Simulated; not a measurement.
Mg2TiO4 (Imma): the band gap by level of theory

All numbers come from an electronic-structure code. Spin-unpolarised throughout; all numbers are computed.

Structure: Mg2TiO4 (Imma) from a database of computed structures, at its r2SCAN minimum. Space group Imma (No. 74), orthorhombic; conventional cell a = 5.932 Å, b = 5.970 Å, c = 8.461 Å, 10.70 Å³ an atom. Mg has 4 O at 1.96–2.01 Å; Mg has 6 O at 2.05–2.10 Å; Ti has 6 O at 1.92–2.00 Å and 2 Ti at 2.99 Å; O has 2 Ti at 2.00 Å and 2 Mg at 2.01–2.10 Å; O has 1 Ti at 1.92 Å and 3 Mg at 1.96–2.05 Å.

```yaml
crystal:
  lattice:
    - [-2.96616, 2.98503, 4.23029]
    - [2.96616, -2.98503, 4.23029]
    - [2.96616, 2.98503, -4.23029]
  atoms:
    - { symbol: Mg, position: [0.38598, 0.13598, 0.25000] }
    - { symbol: Mg, position: [0.00000, 0.50000, 0.00000] }
    - { symbol: Mg, position: [0.00000, 0.00000, 0.50000] }
    - { symbol: Mg, position: [0.61402, 0.86402, 0.75000] }
    - { symbol: Ti, position: [0.50000, 0.50000, 0.00000] }
    - { symbol: Ti, position: [0.00000, 0.50000, 0.50000] }
    - { symbol: O, position: [0.24789, 0.27320, 0.52531] }
    - { symbol: O, position: [0.24789, 0.72258, 0.97469] }
    - { symbol: O, position: [0.78750, 0.27281, 0.51469] }
    - { symbol: O, position: [0.25811, 0.27281, 0.98531] }
    - { symbol: O, position: [0.74189, 0.72719, 0.01469] }
    - { symbol: O, position: [0.75211, 0.27742, 0.02531] }
    - { symbol: O, position: [0.21250, 0.72719, 0.48531] }
    - { symbol: O, position: [0.75211, 0.72680, 0.47469] }
```

Relaxed lattice by functional, symmetry kept:

| functional | k mesh | a (Å) | b (Å) | c (Å) | volume (Å³/atom) |
| --- | --- | --- | --- | --- | --- |
| PBE | 6×6×6 | 5.990 | 6.017 | 8.549 | 11.00 |
| r2SCAN | 6×6×6 | 5.932 | 5.970 | 8.461 | 10.70 |

Band edges at fixed r2SCAN geometry:
```json
{"level": "PBE", "k mesh": "6×6×6", "gap (eV)": "2.74", "kind": "indirect", "edges": "Γ–Y₀ (0.60) → Γ", "least direct gap (eV)": "2.76"}
{"level": "r2SCAN", "k mesh": "6×6×6", "gap (eV)": "3.13", "kind": "indirect", "edges": "Γ–Y₀ (0.56) → Γ", "least direct gap (eV)": "3.16"}
{"level": "HSE06", "k mesh": "4×4×4", "gap (eV)": "4.36", "kind": "indirect", "edges": "Γ–Y₀ (0.56) → Γ", "least direct gap (eV)": "4.40"}
{"level": "PBE0", "k mesh": "4×4×4", "gap (eV)": "5.12", "kind": "indirect", "edges": "Γ–Y₀ (0.56) → Γ", "least direct gap (eV)": "5.16"}
```
PBE: smearing of 0.02 eV; the others have fixed occupations.
Wave cutoffs: 420 eV, 500 eV (r2SCAN).
Points off the special ones are mesh points or PBE's searched band edges, reused at the other levels.

The HSE06 gap is indirect, 4.36 eV (Γ–Y₀ (0.56 of the way from Γ) to Γ), below the direct gap of 4.40 eV at Γ.

r2SCAN covers 24 % of the step from PBE to HSE06. Direct and least gap lie within 0.04 eV at some levels, so the kind of gap isn't settled.

The meshes of the hybrids are coarse, so their gaps aren't converged to the digits shown.

Wall-clock times with 14 atoms in the input: r2SCAN single point, 4.1 s; PBE band structure, 8.1 s; PBE relaxation, 16 s; r2SCAN relaxation, 23 s; PBE0 single point, 85 s; HSE06 single point, 89 s. They ran on one NVIDIA H100 GPU, with 2 threads of AMD EPYC 7R13 (Zen 3). The times give a sense of scale, and aren't a controlled comparison. The hosts were shared with other jobs. The program was a development build.
